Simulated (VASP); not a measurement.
# BaZrS3 (Pnma) in VASP: notebook, part 2 of 2

VASP 6.6.1. The steps go on from the part before.

## Step 3: Relaxation of cell and atoms, PBE+D3(BJ)

This run uses another cell than the first one, of 24.64 Å³/atom, 0.974 times its volume.

File INCAR:

```
PREC = Accurate
ENCUT = 600
EDIFF = 1E-7
ISMEAR = 0
SIGMA = 0.03
LREAL = False
LASPH = True
NELM = 80
ALGO = Normal
ISIF = 3
LWAVE = False
LCHARG = False
GGA = PE
IVDW = 12
IBRION = 2
NSW = 90
EDIFFG = -0.005
KPAR = 4
```

File KPOINTS:

```
regular mesh
0
Gamma
  4 4 4
```

File POSCAR:

```
BaZrS3                                  
1.0
    7.0828129749      0.0000000000     -0.0000000000
    0.0000000000      9.9534730916      0.0000000000
   -0.0000000000      0.0000000000      6.9897334504
  Ba              Zr              S             
     4     4    12
Direct
     0.0483312319548663    0.2500000000000000    0.0099072955553115
     0.4516687680451337    0.7500000000000000    0.5099072955553113
     0.5483312319548660    0.2500000000000000    0.4900927044446884
     0.9516687680451340    0.7500000000000000    0.9900927044446887
     0.0000000000000000    0.0000000000000000    0.5000000000000000
     0.5000000000000000    0.0000000000000000    1.0000000000000000
     0.5000000000000000    0.5000000000000000    1.0000000000000000
     0.0000000000000000    0.5000000000000000    0.5000000000000000
     0.9957638404172081    0.2500000000000000    0.5642903430097278
     0.5042361595827919    0.7500000000000000    0.0642903430097276
     0.4957638404172078    0.2500000000000000    0.9357096569902722
     0.0042361595827922    0.7500000000000000    0.4357096569902723
     0.2110322571474106    0.9663021520010336    0.7891020075246392
     0.2889677428525895    0.0336978479989665    0.2891020075246390
     0.7110322571474107    0.5336978479989664    0.7108979924753608
     0.7889677428525893    0.4663021520010336    0.2108979924753611
     0.7889677428525893    0.0336978479989665    0.2108979924753611
     0.7110322571474107    0.9663021520010336    0.7108979924753608
     0.2889677428525895    0.4663021520010336    0.2891020075246390
     0.2110322571474106    0.5336978479989664    0.7891020075246392
```

Potentials or basis: VASP PAW PBE potentials, release 64 (Ba_sv, Zr_sv, S).

Command:

```
$ cat potpaw_PBE.64/Ba_sv/POTCAR potpaw_PBE.64/Zr_sv/POTCAR potpaw_PBE.64/S/POTCAR > POTCAR
$ mpirun -np 4 vasp_std > vasp.out
```

Run time: 58 min. Hardware: 4 MPI ranks of Intel Xeon 6975P-C (Granite Rapids), shared host; peak memory 1.4 GiB.

Results (log left out):

```yaml
Free_energy: -134.6401 eV
Relaxed_volume: 24.65 Å³/atom
Relaxed_cell: a = 7.085 Å, b = 9.963 Å, c = 6.984 Å, α = 90.00°, β = 90.00°, γ = 90.00°
Space_group_after_relaxing_to_0.05_Å: Pnma (No. 62)
Energy_gained_by_relaxing: 0.0 meV/atom
Ionic_steps: 14
Pressure_after_relaxing: 0.0 GPa
Largest_force_after_relaxing: 0.004 eV/Å
Band_gap_on_the_k_mesh: 1.01 eV, direct
Dispersion_energy_per_atom: -0.344 eV
```

Forces in eV/Å, atoms in the order of the input:
```
Ba   0.003  0.000 -0.001
Ba  -0.003  0.000 -0.001
Ba   0.003  0.000  0.001
Ba  -0.003  0.000  0.001
Zr   0.000  0.000  0.000
Zr   0.000  0.000  0.000
Zr   0.000  0.000  0.000
Zr   0.000  0.000  0.000
S    0.001  0.000 -0.004
S   -0.001  0.000 -0.004
S    0.001  0.000  0.004
S   -0.001  0.000  0.004
S   -0.001 -0.002  0.000
S    0.001  0.002  0.000
S   -0.001  0.002  0.000
S    0.001 -0.002  0.000
S    0.001  0.002  0.000
S   -0.001 -0.002  0.000
S    0.001 -0.002  0.000
S   -0.001  0.002  0.000
```

Step by step:
| step | energy change (eV) | largest force (eV/Å) | pressure (GPa) | volume (Å³) |
| --- | --- | --- | --- | --- |
| 1 | 0.0000 | 0.0086 | 0.04 | 492.77 |
| 2 | -0.0001 | 0.0067 | -0.03 | 493.22 |
| 3 | -0.0001 | 0.0072 | -0.01 | 493.11 |
| 4 | -0.0001 | 0.0062 | -0.01 | 493.08 |
| 5 | -0.0001 | 0.0065 | 0.00 | 493.04 |
| 6 | -0.0001 | 0.0111 | 0.01 | 492.95 |
| 7 | -0.0001 | 0.0087 | 0.00 | 492.99 |
| 8 | -0.0002 | 0.0070 | 0.00 | 493.00 |
| 9 | -0.0002 | 0.0092 | -0.01 | 493.02 |
| 10 | -0.0003 | 0.0087 | 0.00 | 492.98 |
| 11 | -0.0003 | 0.0072 | 0.02 | 492.86 |
| 12 | -0.0003 | 0.0058 | -0.01 | 493.02 |
| 13 | -0.0003 | 0.0054 | -0.02 | 493.08 |
| 14 | -0.0004 | 0.0038 | -0.01 | 493.03 |

Final structure:
```
CELL_PARAMETERS angstrom
7.08547 0.00000 0.00000
0.00000 9.96280 0.00000
0.00000 0.00000 6.98426
ATOMIC_POSITIONS crystal
Ba 0.04862 0.25000 0.01044
Ba 0.45138 0.75000 0.51044
Ba 0.54862 0.25000 0.48956
Ba 0.95138 0.75000 0.98956
Zr 0.00000 0.00000 0.50000
Zr 0.50000 0.00000 0.00000
Zr 0.50000 0.50000 0.00000
Zr 0.00000 0.50000 0.50000
S 0.99578 0.25000 0.56380
S 0.50422 0.75000 0.06380
S 0.49578 0.25000 0.93620
S 0.00422 0.75000 0.43620
S 0.21024 0.96673 0.78994
S 0.28976 0.03327 0.28993
S 0.71024 0.53327 0.71006
S 0.78976 0.46673 0.21007
S 0.78976 0.03327 0.21007
S 0.71024 0.96673 0.71006
S 0.28976 0.46673 0.28993
S 0.21024 0.53327 0.78994
```

Levels at points of the mesh, in eV from the valence-band top:
```tsv
k point	band 78	band 79	band 80	band 81	band 82	band 83
(0.00, 0.00, 0.00)	-0.05	-0.02	0.00	1.01	1.11	1.17
(0.50, 0.00, 0.00)	-0.54	-0.24	-0.24	2.06	2.06	2.20
(0.00, 0.50, 0.00)	-0.27	-0.24	-0.24	1.20	1.20	2.07
(0.50, 0.50, 0.00)	-0.35	-0.35	-0.35	2.44	2.44	2.44
(0.00, 0.00, 0.50)	-0.48	-0.31	-0.31	2.11	2.11	2.21
(0.50, 0.00, 0.50)	-0.37	-0.07	-0.07	1.14	1.14	2.52
(0.00, 0.50, 0.50)	-0.39	-0.30	-0.30	2.38	2.38	2.40
(0.50, 0.50, 0.50)	-0.38	-0.38	-0.38	2.20	2.20	2.20
```

Caveat: spin-orbit coupling is left out, which moves the levels of the heavy elements.

## Step 4: Relaxation of cell and atoms, PBEsol

File INCAR:

```
ALGO = Normal ; EDIFF = 1E-6
EDIFFG = -0.01 ; ENCUT = 600
GGA = PS ; IBRION = 2
ISIF = 3 ; ISMEAR = 0
KPAR = 4 ; LASPH = T
LCHARG = F ; LREAL = F
LWAVE = F ; NELM = 80
NSW = 90 ; PREC = Accurate
SIGMA = 0.03
```

File KPOINTS:

```
k-points
0
Gamma
  4 4 4
```

File POSCAR:

```
BaZrS3
1.0
    7.1344888100      0.0000000000      0.0000000000
    0.0000000000     10.0418237600      0.0000000000
    0.0000000000      0.0000000000      7.0635613000
Ba Zr S
4 4 12
Direct
    0.0430272500      0.2500000000      0.0087500800
    0.4569727500      0.7500000000      0.5087500800
    0.5430272500      0.2500000000      0.4912499200
    0.9569727500      0.7500000000      0.9912499200
    0.0000000000      0.0000000000      0.5000000000
    0.5000000000      0.0000000000      0.0000000000
    0.5000000000      0.5000000000      0.0000000000
    0.0000000000      0.5000000000      0.5000000000
    0.9941581600      0.2500000000      0.5608972600
    0.5058418400      0.7500000000      0.0608972600
    0.4941581600      0.2500000000      0.9391027400
    0.0058418400      0.7500000000      0.4391027400
    0.2132557900      0.9681785700      0.7866180500
    0.2867442100      0.0318214300      0.2866180500
    0.7132557900      0.5318214300      0.7133819500
    0.7867442100      0.4681785700      0.2133819500
    0.7867442100      0.0318214300      0.2133819500
    0.7132557900      0.9681785700      0.7133819500
    0.2867442100      0.4681785700      0.2866180500
    0.2132557900      0.5318214300      0.7866180500
```

Potentials or basis: VASP PAW PBE potentials, release 64 (Ba_sv, Zr_sv, S).

Command:

```
$ cat potpaw_PBE.64/Ba_sv/POTCAR potpaw_PBE.64/Zr_sv/POTCAR potpaw_PBE.64/S/POTCAR > POTCAR
$ mpirun -np 4 vasp_std > vasp.out
```

OUTCAR:

```text
EDIFF = 1E-6
   EDIFFG = -0.01
   ENCUT = 600
   GGA = PS
   IBRION = 2
   ISIF = 3
   ISMEAR = 0
   LASPH = T
   LREAL = F
   NELM = 80
   NSW = 90
   PREC = Accurate

 ion  position               nearest neighbor table
   1  0.043  0.250  0.009-   9 3.18  16 3.20  17 3.20  11 3.26  14 3.42  19 3.42  13 3.46  20 3.46
                             6 4.12   7 4.12   5 4.29   8 4.29
   2  0.457  0.750  0.509-  10 3.18  15 3.20  18 3.20  12 3.26  13 3.42  20 3.42  19 3.46  14 3.46
                             5 4.12   8 4.12   7 4.29   6 4.29
   3  0.543  0.250  0.491-  11 3.18  14 3.20  19 3.20   9 3.26  17 3.42  16 3.42  18 3.46  15 3.46
                             5 4.12   8 4.12   7 4.29   6 4.29
   4  0.957  0.750  0.991-  12 3.18  13 3.20  20 3.20  10 3.26  18 3.42  15 3.42  16 3.46  17 3.46
                             6 4.12   7 4.12   5 4.29   8 4.29
   5  0.000  0.000  0.500-   9 2.55  12 2.55  13 2.55  17 2.55  14 2.56  18 2.56   2 4.12   3 4.12
                             1 4.29   4 4.29
   6  0.500  0.000  0.000-  10 2.55  11 2.55  14 2.55  18 2.55  17 2.56  13 2.56   1 4.12   4 4.12
                             3 4.29   2 4.29
   7  0.500  0.500  0.000-  10 2.55  11 2.55  15 2.55  19 2.55  16 2.56  20 2.56   1 4.12   4 4.12
                             3 4.29   2 4.29
   8  0.000  0.500  0.500-   9 2.55  12 2.55  16 2.55  20 2.55  19 2.56  15 2.56   2 4.12   3 4.12
                             1 4.29   4 4.29
   9  0.994  0.250  0.561-   5 2.55   8 2.55   1 3.18   3 3.26
  10  0.506  0.750  0.061-   6 2.55   7 2.55   2 3.18   4 3.26
  11  0.494  0.250  0.939-   6 2.55   7 2.55   3 3.18   1 3.26
  12  0.006  0.750  0.439-   5 2.55   8 2.55   4 3.18   2 3.26
  13  0.213  0.968  0.787-   5 2.55   6 2.56   4 3.20   2 3.42   1 3.46
  14  0.287  0.032  0.287-   6 2.55   5 2.56   3 3.20   1 3.42   2 3.46
  15  0.713  0.532  0.713-   7 2.55   8 2.56   2 3.20   4 3.42   3 3.46
  16  0.787  0.468  0.213-   8 2.55   7 2.56   1 3.20   3 3.42   4 3.46
[... 503 lines left out ...]
 number of electron     160.0000003 magnetization

 Free energy of the ion-electron system (eV)
  ---------------------------------------------------
  ext. energy  EPLUGINS =         0.00000000
  ---------------------------------------------------
  free energy    TOTEN  =      -134.94035794 eV

  energy without entropy =     -134.94035794  energy(sigma->0) =     -134.94035794

 E-fermi :   4.0144     XC(G=0):  -9.7792

 val. band max:        3.8524385470   @ k =   0.0000   0.0000   0.0000
 cond. band min:       4.7728425330   @ k =   0.0000   0.0000   0.0000
 fundamental gap:      0.9204039860
 Fermi energy:         4.0144267262

 k-point     1 :       0.0000    0.0000    0.0000
  band No.  band energies     occupation
      1     -44.8248      2.00000
      2     -44.8245      2.00000
      3     -44.8243      2.00000
      4     -44.8240      2.00000
      5     -22.9370      2.00000
      6     -22.9324      2.00000
[... 2269 lines left out ...]
     91       7.1123      0.00000
     92       7.1123      0.00000

 [... further k-points ...]

 [bands above 92 left out]

------------------------ aborting loop because EDIFF is reached ----------------------------------------

  FORCE on cell =-STRESS in cart. coord.  units (eV):
  Direction    XX          YY          ZZ          XY          YZ          ZX
  --------------------------------------------------------------------------------------
  -------------------------------------------------------------------------------------
  Total       -0.0247609     -0.1131191      0.0304688      0.0000000      0.0000000      0.0000000
  in kB       -0.0811447     -0.3707054      0.0998502      0.0000000      0.0000000      0.0000000
  external PRESSURE =      -0.1173333 kB  Pullay stress =       0.0000000 kB
[... 35 lines left out ...]
  FREE ENERGIE OF THE ION-ELECTRON SYSTEM (eV)
  ---------------------------------------------------
  free  energy   TOTEN  =      -134.9403579448 eV

  energy  without entropy=     -134.9403579448  energy(sigma->0) =     -134.94035794

 reached required accuracy - stopping structural energy minimisation
```

OSZICAR:

```text
N       E                     dE             d eps       ncg     rms          rms(c)
DAV:   1     0.140571269039E+04    0.14057E+04   -0.80440E+04  5184   0.169E+03
DAV:   2     0.306924961440E+01   -0.14026E+04   -0.13567E+04  6536   0.368E+02
DAV:   3    -0.136309941594E+03   -0.13938E+03   -0.13810E+03  6752   0.107E+02
DAV:   4    -0.145053716899E+03   -0.87438E+01   -0.87313E+01  8232   0.248E+01
[... 148 lines left out ...]
DAV:   3    -0.134940372651E+03    0.34237E-04   -0.83060E-05  7184   0.287E-02    0.275E-02
DAV:   4    -0.134940362409E+03    0.10242E-04   -0.34568E-05  6856   0.158E-02    0.154E-02
DAV:   5    -0.134940360423E+03    0.19858E-05   -0.37103E-06  5088   0.471E-03    0.576E-03
DAV:   6    -0.134940358612E+03    0.18110E-05   -0.19054E-06  3664   0.364E-03    0.220E-03
DAV:   7    -0.134940357945E+03    0.66732E-06   -0.51587E-07  2968   0.194E-03
  16 F= -.13494036E+03 E0= -.13494036E+03  d E =-.166283E-03
```

Wall time 59 min (4 MPI ranks of Intel Xeon 6975P-C (Granite Rapids), shared host); peak memory 1.5 GiB.

Results:

- Free energy: -134.9404 eV
- Relaxed volume: 24.44 Å³/atom
- Relaxed cell: a = 7.074 Å, b = 9.926 Å, c = 6.963 Å, α = 90.00°, β = 90.00°, γ = 90.00°
- Space group after relaxing (to 0.05 Å): Pnma (No. 62)
- Energy gained by relaxing: 7.3 meV/atom
- Ionic steps: 16
- Pressure after relaxing: 0.0 GPa
- Largest force after relaxing: 0.010 eV/Å
- Band gap on the k mesh: 0.92 eV, direct

Forces on the atoms (eV/Å):
```
Ba   0.004  0.000  0.009
Ba  -0.004  0.000  0.009
Ba   0.004  0.000 -0.009
Ba  -0.004  0.000 -0.009
Zr   0.000  0.000  0.000
Zr   0.000  0.000  0.000
Zr   0.000  0.000  0.000
Zr   0.000  0.000  0.000
S   -0.005  0.000 -0.008
S    0.005  0.000 -0.008
S   -0.005  0.000  0.008
S    0.005  0.000  0.008
S   -0.003  0.004  0.007
S    0.003 -0.004  0.007
S   -0.003 -0.004 -0.007
S    0.003  0.004 -0.007
S    0.003 -0.004 -0.007
S   -0.003  0.004 -0.007
S    0.003  0.004  0.007
S   -0.003 -0.004  0.007
```

The path:
| step | energy change (eV) | largest force (eV/Å) | pressure (GPa) | volume (Å³) |
| --- | --- | --- | --- | --- |
| 1 | 0.0000 | 0.0762 | -2.52 | 506.06 |
| 2 | -0.0623 | 0.0657 | 2.06 | 477.47 |
| 3 | -0.1365 | 0.0480 | -0.01 | 489.29 |
| 4 | -0.1364 | 0.0473 | 0.05 | 488.96 |
| 5 | -0.1373 | 0.0445 | 0.05 | 488.92 |
| 6 | -0.1395 | 0.0364 | 0.05 | 488.82 |
| 7 | -0.1424 | 0.0225 | 0.06 | 488.62 |
| 8 | -0.1420 | 0.0452 | 0.08 | 488.21 |
| 9 | -0.1433 | 0.0298 | 0.07 | 488.44 |
| 10 | -0.1443 | 0.0233 | 0.02 | 488.75 |
| 11 | -0.1452 | 0.0138 | -0.10 | 489.42 |
| 12 | -0.1456 | 0.0135 | -0.01 | 488.88 |
| 13 | -0.1456 | 0.0140 | 0.02 | 488.67 |
| 14 | -0.1457 | 0.0131 | 0.02 | 488.67 |
| 15 | -0.1459 | 0.0122 | 0.02 | 488.68 |
| 16 | -0.1461 | 0.0096 | -0.01 | 488.90 |

Final structure:
```xyz
20
Lattice="7.0739 0.0000 0.0000 0.0000 9.9259 0.0000 0.0000 0.0000 6.9629" Properties=species:S:1:pos:R:3 pbc="T T T"
Ba    0.3528    2.4815    0.0750
Ba    3.1841    7.4444    3.5564
Ba    3.8898    2.4815    3.4065
Ba    6.7210    7.4444    6.8879
Zr    0.0000    0.0000    3.4814
Zr    3.5369    0.0000    0.0000
Zr    3.5369    4.9630    0.0000
Zr    0.0000    4.9630    3.4814
S     7.0417    2.4815    3.9263
S     3.5692    7.4444    0.4448
S     3.5047    2.4815    6.5181
S     0.0322    7.4444    3.0366
S     1.4955    9.5911    5.4910
S     2.0414    0.3349    2.0095
S     5.0325    5.2978    4.9533
S     5.5784    4.6281    1.4719
S     5.5784    0.3349    1.4719
S     5.0325    9.5911    4.9533
S     2.0414    4.6281    2.0095
S     1.4955    5.2978    5.4910
```

Caveat: the PAW data sets were made with another functional, which shifts forces and pressure a little; spin-orbit coupling is left out, which moves the levels of the heavy elements. A k mesh can miss the band edges.

## Step 5: Relaxation of cell and atoms, PBEsol

This run uses another cell than the first one, of 24.44 Å³/atom, 0.966 times its volume.

INCAR: that of step 4 with these lines changed.

```diff
@@ -1,3 +1,3 @@
-ALGO = Normal ; EDIFF = 1E-6
-EDIFFG = -0.01 ; ENCUT = 600
+ALGO = Normal ; EDIFF = 1E-7
+EDIFFG = -0.005 ; ENCUT = 600
 GGA = PS ; IBRION = 2
```

KPOINTS is that of step 4.

File POSCAR:

```
BaZrS3                                  
1.0
    7.0738830400      0.0000000000      0.0000000000
    0.0000000000      9.9259171225      0.0000000000
    0.0000000000      0.0000000000      6.9628807530
  Ba              Zr              S             
     4     4    12
Direct
     0.0498793755814559    0.2500000000000000    0.0107679241737488
     0.4501206244185441    0.7500000000000000    0.5107679241737487
     0.5498793755814559    0.2500000000000000    0.4892320758262511
     0.9501206244185441    0.7500000000000000    0.9892320758262513
     0.0000000000000000    0.0000000000000000    0.5000000000000000
     0.5000000000000000    0.0000000000000000    0.0000000000000000
     0.5000000000000000    0.5000000000000000    0.0000000000000000
     0.0000000000000000    0.5000000000000000    0.5000000000000000
     0.9954450678074709    0.2500000000000000    0.5638856494729887
     0.5045549321925291    0.7500000000000000    0.0638856494729886
     0.4954450678074709    0.2500000000000000    0.9361143505270113
     0.0045549321925292    0.7500000000000000    0.4361143505270114
     0.2114138827941655    0.9662640252209795    0.7886088487924087
     0.2885861172058345    0.0337359747790204    0.2886088487924084
     0.7114138827941655    0.5337359747790205    0.7113911512075913
     0.7885861172058345    0.4662640252209795    0.2113911512075915
     0.7885861172058345    0.0337359747790204    0.2113911512075915
     0.7114138827941655    0.9662640252209795    0.7113911512075913
     0.2885861172058345    0.4662640252209795    0.2886088487924084
     0.2114138827941655    0.5337359747790205    0.7886088487924087
```

Command:

```
$ cat potpaw_PBE.64/Ba_sv/POTCAR potpaw_PBE.64/Zr_sv/POTCAR potpaw_PBE.64/S/POTCAR > POTCAR
$ mpirun -np 4 vasp_std > vasp.out
```

Wall time 68 min (4 MPI ranks of Intel Xeon 6975P-C (Granite Rapids), shared host); peak memory 1.4 GiB.

The run converged. Its results:

* Free energy: -134.9392 eV
* Relaxed volume: 24.44 Å³/atom
* Relaxed cell: a = 7.078 Å, b = 9.929 Å, c = 6.954 Å, α = 90.00°, β = 90.00°, γ = 90.00°
* Space group after relaxing (to 0.05 Å): Pnma (No. 62)
* Energy gained by relaxing: 0.0 meV/atom
* Ionic steps: 17
* Pressure after relaxing: 0.0 GPa
* Largest force after relaxing: 0.005 eV/Å
* Band gap on the k mesh: 0.92 eV, direct

Forces on the atoms (eV/Å):
```
Ba   0.000  0.000 -0.001
Ba   0.000  0.000 -0.001
Ba   0.000  0.000  0.001
Ba   0.000  0.000  0.001
Zr   0.000  0.000  0.000
Zr   0.000  0.000  0.000
Zr   0.000  0.000  0.000
Zr   0.000  0.000  0.000
S    0.003  0.000  0.000
S   -0.003  0.000  0.000
S    0.003  0.000  0.000
S   -0.003  0.000  0.000
S   -0.004 -0.002 -0.002
S    0.004  0.002 -0.002
S   -0.004  0.002  0.002
S    0.004 -0.002  0.002
S    0.004  0.002  0.002
S   -0.004 -0.002  0.002
S    0.004 -0.002 -0.002
S   -0.004  0.002 -0.002
```

Step by step:
| step | energy change (eV) | largest force (eV/Å) | pressure (GPa) | volume (Å³) |
| --- | --- | --- | --- | --- |
| 1 | 0.0000 | 0.0096 | -0.02 | 488.90 |
| 2 | -0.0001 | 0.0080 | 0.01 | 488.71 |
| 3 | -0.0001 | 0.0076 | 0.03 | 488.61 |
| 4 | -0.0001 | 0.0071 | 0.02 | 488.69 |
| 5 | -0.0002 | 0.0066 | 0.00 | 488.82 |
| 6 | -0.0001 | 0.0072 | -0.04 | 489.07 |
| 7 | -0.0002 | 0.0065 | -0.02 | 488.90 |
| 8 | -0.0002 | 0.0063 | -0.02 | 488.90 |
| 9 | -0.0004 | 0.0058 | -0.01 | 488.89 |
| 10 | -0.0004 | 0.0066 | -0.01 | 488.88 |
| 11 | -0.0005 | 0.0069 | 0.01 | 488.77 |
| 12 | -0.0005 | 0.0078 | 0.02 | 488.67 |
| 13 | -0.0006 | 0.0079 | -0.01 | 488.86 |
| 14 | -0.0006 | 0.0080 | -0.01 | 488.89 |
| 15 | -0.0006 | 0.0064 | -0.01 | 488.83 |
| 16 | -0.0006 | 0.0049 | 0.02 | 488.68 |
| 17 | -0.0006 | 0.0048 | 0.01 | 488.72 |

Final structure:
```
Ba Zr S
1.0
     7.07799    0.00000    0.00000
     0.00000    9.92862    0.00000
     0.00000    0.00000    6.95437
Ba Zr S
4 4 12
Direct
  0.05078 0.25000 0.01143
  0.44922 0.75000 0.51143
  0.55078 0.25000 0.48857
  0.94922 0.75000 0.98857
  0.00000 0.00000 0.50000
  0.50000 0.00000 0.00000
  0.50000 0.50000 0.00000
  0.00000 0.50000 0.50000
  0.99519 0.25000 0.56303
  0.50481 0.75000 0.06303
  0.49519 0.25000 0.93697
  0.00481 0.75000 0.43697
  0.21045 0.96687 0.78986
  0.28955 0.03313 0.28986
  0.71045 0.53313 0.71014
  0.78955 0.46687 0.21014
  0.78955 0.03313 0.21014
  0.71045 0.96687 0.71014
  0.28955 0.46687 0.28986
  0.21045 0.53313 0.78986
```

Levels at points of the mesh, in eV from the valence-band top:
```tsv
k point	band 78	band 79	band 80	band 81	band 82	band 83
(0.00, 0.00, 0.00)	-0.04	-0.01	0.00	0.92	1.03	1.09
(0.50, 0.00, 0.00)	-0.56	-0.25	-0.25	2.01	2.01	2.16
(0.00, 0.50, 0.00)	-0.28	-0.25	-0.25	1.12	1.12	2.03
(0.50, 0.50, 0.00)	-0.35	-0.35	-0.35	2.39	2.39	2.39
(0.00, 0.00, 0.50)	-0.51	-0.33	-0.33	2.06	2.06	2.17
(0.50, 0.00, 0.50)	-0.37	-0.07	-0.07	1.06	1.06	2.52
(0.00, 0.50, 0.50)	-0.41	-0.33	-0.33	2.31	2.31	2.34
(0.50, 0.50, 0.50)	-0.40	-0.40	-0.40	2.16	2.16	2.16
```

Caveat: the PAW data sets were made with another functional, which shifts forces and pressure a little; spin-orbit coupling is left out, which moves the levels of the heavy elements.
